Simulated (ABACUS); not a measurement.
Here is an ABACUS 3.10.1 calculation.

INPUT

```
INPUT_PARAMETERS
suffix              NiH
calculation         scf
basis_type          pw
pseudo_dir          ./
symmetry            1
dft_functional      pbe
ecutwfc             98
pseudo_rcut         10
nspin               2
nbands              15
ks_solver           dav
smearing_method     fd
smearing_sigma      0.00367493
scf_thr             1e-08
scf_nmax            100
mixing_type         broyden
mixing_beta         0.4
cal_force           1
cal_stress          1
out_chg             1
out_pot             2
out_elf             1
```

File STRU:

```
ATOMIC_SPECIES
Ni 58.6934 Ni.upf
H 1.0080 H.upf

LATTICE_CONSTANT
1.8897261246

LATTICE_VECTORS
0.0000000000 1.8386712457 1.8386712457
1.8386712457 0.0000000000 1.8386712457
1.8386712457 1.8386712457 0.0000000000

ATOMIC_POSITIONS
Direct

Ni
0.0
1
-0.0092500000 0.0295330000 -0.0178010000 1 1 1 mag 1

H
0.0
1
0.5053720000 0.5020820000 0.4873110000 1 1 1 mag 0
```

KPT

```
K_POINTS
0
Gamma
12 12 12 0 0 0
```

Potentials or basis: PseudoDojo NC SR 0.4.1 PBE standard, plane waves.

The run is started by

```console
$ OMP_NUM_THREADS=1 mpirun -np 4 abacus > log
```

Estimate the absolute moment.

0.00 μB per cell.

Predict the pressure.

7.9 GPa.

Stress tensor (GPa, compression positive):
```
 7.94  0.01 -0.01
 0.01  7.87  0.01
-0.01  0.01  7.74
```

The PBE single point behind this (2 atoms in its input) took 78 s on 4 MPI ranks of Intel Xeon Gold 6455B (Sapphire Rapids). The host was shared with other jobs, which can slow a run.
